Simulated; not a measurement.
Runs of the program on MgO. The structure is cubic, space group Fm-3m (No. 225). The conventional cell has a = 4.194 Å, b = 4.194 Å, c = 4.194 Å, α = 90.00°, β = 90.00°, γ = 90.00°. Mg (site symmetry m-3m) has 6 O at 2.10 Å as nearest neighbours. O (site symmetry m-3m) is surrounded by 6 Mg at 2.10 Å. The cell is a database's computed one.

```tsv
task	level	potentials or basis	cell	k mesh	cutoff (eV)	smearing	basis error allowed	mesh quality	gap on the mesh (eV)	pressure (GPa)	relaxed volume (Å³/atom)
band structure	PBEsol	all-electron PAW datasets made for the crystal	as given	11 × 11 × 11	360	fermi-dirac 0.05 eV	-	not flagged	4.76	(c)	-
relaxation of cell and atoms	LDA	all-electron LAPW, scalar-relativistic	relaxed	11 × 11 × 11	-	fermi-dirac 0.05 eV	0.001 eV/atom	not flagged	5.02	0.0	9.01
phonons	PBE	all-electron LAPW, scalar-relativistic	as given	8 × 8 × 8	339	fermi-dirac 0.05 eV	0.001 eV/atom	not flagged	4.86	-	-
Born charges and dielectric tensor	PBE	all-electron PAW datasets made for the crystal	as given	11 × 11 × 11	400	fixed	-	not flagged	4.86	-	-
single point	PBE0	all-electron PAW datasets made for the crystal	as given	6 × 6 × 6	430	gaussian 0.05 eV	-	coarse	7.36	-	-
Born charges and dielectric tensor	LDA	all-electron PAW datasets made for the crystal	as given	11 × 11 × 11	400	fixed	-	not flagged	4.78	-	-
relaxation of cell and atoms	PBE+D4	all-electron LAPW, scalar-relativistic	relaxed	11 × 11 × 11	-	fermi-dirac 0.05 eV	0.001 eV/atom	not flagged	(b)	0.0	9.44
relaxation of cell and atoms	r2SCAN+D3(BJ)	all-electron LAPW, scalar-relativistic	relaxed	11 × 11 × 11	-	fermi-dirac 0.05 eV	0.001 eV/atom	not flagged	(a)	0.0	9.15
```

Alike in all rows: no spin polarisation.

Question: Fill in the values left out.

Answer: (a) 5.84; (b) 4.64; (c) 2.4.

Caveats: some runs use coarse meshes; an odd mesh through Γ misses points on the zone boundary, where band edges often lie (some runs); the program warned that the printed levels may be off, so bands, gaps and densities of states are rough (some runs).

Not every run made on this cell is shown here.

Timing: 8 timed runs behind this needed 8 to 58 s of wall time each (median 22 s), on one thread of various Arm Neoverse and Intel Xeon processors. Among them: PBEsol band structure (2 atoms), 8 s; LDA cell relaxation (2 atoms), 15 s; PBE+D4 cell relaxation (2 atoms), 18 s; PBE phonon run, 19 s; r2SCAN+D3(BJ) cell relaxation (2 atoms), 24 s; PBE0 single point (2 atoms), 58 s. Launch command: `dft run input.yaml --threads 1 --pin off --max-ram 3072MiB --backend cpu --events-out ev --progress --plain --runs-dir out`. The times give a sense of scale, and aren't a controlled comparison. The hosts were shared with other jobs. The program was a development build.
